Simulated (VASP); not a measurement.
Here is a VASP 6.6.1 calculation.

Contents of INCAR:

```
SYSTEM = TiGa
PREC = Accurate ; ENCUT = 520
EDIFF = 1E-6 ; ISMEAR = 1
SIGMA = 0.1 ; LREAL = .FALSE.
LASPH = .TRUE. ; NELM = 100
ALGO = Normal ; ISIF = 2
LWAVE = .FALSE. ; LCHARG = .FALSE.
GGA = PE ; NBANDS = 20
```

File KPOINTS:

```
Automatic mesh
0
G
  8 8 6
  0 0 0
```

File POSCAR:

```
TiGa
1.0
    2.7193583581      0.0000000000      0.0000000000
    0.0000000000      2.7193583581      0.0000000000
    0.0000000000      0.0000000000      3.8445463712
Ti Ga
1 1
Direct
    0.5000000000      0.5000000000      0.5000000000
    0.0000000000      0.0000000000      0.0000000000
```

Potentials or basis: VASP PAW PBE potentials, release 64 (Ti_sv, Ga_d).

Run with:

```sh
$ cat potpaw_PBE.64/Ti_sv/POTCAR potpaw_PBE.64/Ga_d/POTCAR > POTCAR
$ mpirun -np 1 vasp_std > vasp.out
```

Question: Estimate the pressure.

Answer: 15.0 GPa.

Question: What does it give for the band gap on the k mesh?

Answer: None (metal or under the smearing width).

Stress tensor (GPa, compression positive):
```
15.15  0.00  0.00
 0.00 15.15  0.00
 0.00  0.00 14.76
```

Caveat: so large a pressure means that the cell lies far from this level's equilibrium, or that cutoff or potentials fall short.

Run time: the PBE single point behind this (2 atoms in its input) took 16 s of wall time on one MPI rank of Intel Xeon 6975P-C (Granite Rapids). The host was shared, so the time is rough.
